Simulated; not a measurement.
**Equilibrium volume of SnSb by functional**

```
Sn Sb
1.0
     0.00000    3.06500    3.06500
     3.06500    0.00000    3.06500
     3.06500    3.06500    0.00000
Sn Sb
1 1
Cartesian
  0.0000 0.0000 0.0000
  3.0650 3.0650 3.0650
```

Conventional cell: a = 6.130 Å, b = 6.130 Å, c = 6.130 Å, α = 90.00°, β = 90.00°, γ = 90.00°. Sn (atom 1) has 6 Sb at 3.06 Å as nearest neighbours. Around Sb (atom 2) lie 6 Sn at 3.06 Å.

The cell is COD entry 9008724, as deposited and not checked against the literature; nothing was relaxed.

No spin–orbit coupling, which matters for the heavy atoms here.

All-electron LAPW, scalar-relativistic.

The runs use a Γ-centred 9×9×9 k mesh, Fermi–Dirac smearing of 0.03 eV, basis error target 1 meV/atom, no spin polarisation.

With PBE, a Birch–Murnaghan fit over five volumes gives V0 = 29.68 Å³/atom, B0 = 50.9 GPa and B0′ = 4.03. At the listed cell (28.79 Å³/atom) the functionals give these pressures:

```csv
functional,P (GPa)
PBE,1.64
LDA,-2.45
PBEsol,-1.14
r²SCAN,0.16
```

Q: Taking the stiffness at this cell, B = B0 + B0′P = 57.5 GPa, to hold for all functionals, estimate each one's zero-pressure volume for this shape.

A: Murnaghan's form from the cell, V0 = V (1 − B0′P/B)^(−1/B0′), gives LDA 27.68, PBEsol 28.25, r²SCAN 28.87 Å³/atom, against 29.68 for PBE; in length, LDA -2.3 %, PBEsol -1.6 %, r²SCAN -0.9 % from PBE. Each functional's own stiffness differs, by 20 to 30 % at times, and the shifts of volume are uncertain by as much.

Q: A second PBEsol run at V/V(cell) = 0.96 gives 1.18 GPa. Use both PBEsol points to improve its estimate.

A: The mean modulus over that step is −ΔP/Δln V = 57 GPa. A Murnaghan curve with the same B0′ through both points has B0 = 57 GPa and V0 = 28.20 Å³/atom, which replaces the first estimate of 28.25.

Cost: 9 timed runs behind this (inputs of 2 atoms) took 7.2 to 20 s of wall time each (median 12 s), on one thread of Arm Neoverse V2 (where recorded). Launch command: `dft run input.yaml --threads 1 --pin off --max-ram 2048MiB --backend cpu --events-out ev --progress --plain --runs-dir out`. Some hosts were shared with other jobs. The program was a development build.
